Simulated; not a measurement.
**What moves the pressure of Re?**

```yaml
crystal:
  lattice:
    - [0.00000, 1.97500, 1.97500]
    - [1.97500, 0.00000, 1.97500]
    - [1.97500, 1.97500, 0.00000]
  atoms:
    - { symbol: Re, position: [0.00000, 0.00000, 0.00000] }
```

Conventional cell: a = 3.950 Å, b = 3.950 Å, c = 3.950 Å, α = 90.00°, β = 90.00°, γ = 90.00°. Re (atom 1) is surrounded by 12 Re at 2.79 Å.

The cell comes from COD entry 1534939, which wasn't checked; take it as a given geometry.

Method: DFT, PBE, all-electron LAPW, scalar-relativistic.

The runs use a Γ-centred 14×14×14 k mesh, Fermi–Dirac smearing of 0.05 eV, basis error target 0.25 meV/atom, no spin polarisation.

Spin–orbit coupling is off unless a change turns it on.

In this reference run the pressure is -9.0 GPa (positive in compression). Each change below is made alone, on the same k mesh, with fractional coordinates held unless an atom is moved; x, y and z are the Cartesian axes.

**Question.** Order the changes by the shift of the pressure, most negative first.
A. no relativity
B. spin-orbit coupling on
C. functional r2scan
D. volume scaled by 0.97
E. volume scaled by 1.03
F. functional pbesol

**Answer.** F (-9.4 GPa), E (-8.8 GPa), C (-6.2 GPa), B (+0.6 GPa), D (+10.4 GPa), A (+23.4 GPa).

Timing: 7 timed runs behind this took 20 s to 3.6 min of wall time each (median 23 s), on one thread of AMD EPYC 7R43 (Zen 3), where recorded. Some hosts were shared, so the times are rough. The program was a development build.
